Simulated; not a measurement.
## Ta: stiffness from a series of strains

```yaml
crystal:
  lattice:
    - [0.00000, 2.11000, 2.11000]
    - [2.11000, 0.00000, 2.11000]
    - [2.11000, 2.11000, 0.00000]
  atoms:
    - { symbol: Ta, position: [0.00000, 0.00000, 0.00000] }
```

The cell is COD entry 1534932, as deposited and not checked against the literature; nothing was relaxed.

No spin–orbit coupling, which matters for the heavy atoms here.

Computed with an electronic-structure code, DFT, PBE, all-electron LAPW, scalar-relativistic.

Sampling and basis: a Γ-centred 15×15×15 k mesh, Fermi–Dirac smearing of 0.08 eV, basis error target 0.5 meV/atom, no spin polarisation.

The strain is applied along the Cartesian axes of the cell as listed (the other components stay zero). Fractional coordinates are held (clamped ions).

σ is the change of stress from the unstrained cell, whose pressure is 0.57 GPa (positive in compression); in σ tension is positive, so slopes are stress–strain coefficients at that pressure. In a metal the k mesh adds noise.

Only quantities that a quadratic follows smoothly over the whole series are listed; rougher ones are left out.

```csv
εzz,σzz (GPa),σxx (GPa)
-0.0300,-2.43,-7.70
-0.0200,-1.75,-4.98
-0.0100,-0.94,-2.42
0.0000,0.00,0.00
0.0100,1.03,2.29
0.0300,3.29,6.54
```

Task: Fit the series and read off the stiffness at zero strain.

Result: Least-squares fits y = p0 + p1 x + p2 x² to the rows give σzz (GPa): p1 = 95.8, p2 = 480; σxx (GPa): p1 = 237, p2 = -640. So C11 = 96 GPa and C12 = 237 GPa, which gives B = (C11 + 2 C12)/3 = 190 GPa.

Task: One run, at εzz = 0.0200, is withheld. Predict its row.

Result: The fits give 2.10, 4.49; the run gave 2.13, 4.47.

Cost: 7 timed runs behind this took 18 to 30 s of wall time each (median 29 s), on one thread of Arm Neoverse V2 (where recorded). Launch command of the longest: `dft run input.yaml --threads 1 --pin off --max-ram 3072MiB --backend cpu --events-out ev --progress --plain --runs-dir out`. Some hosts were shared, and the program was a development build.
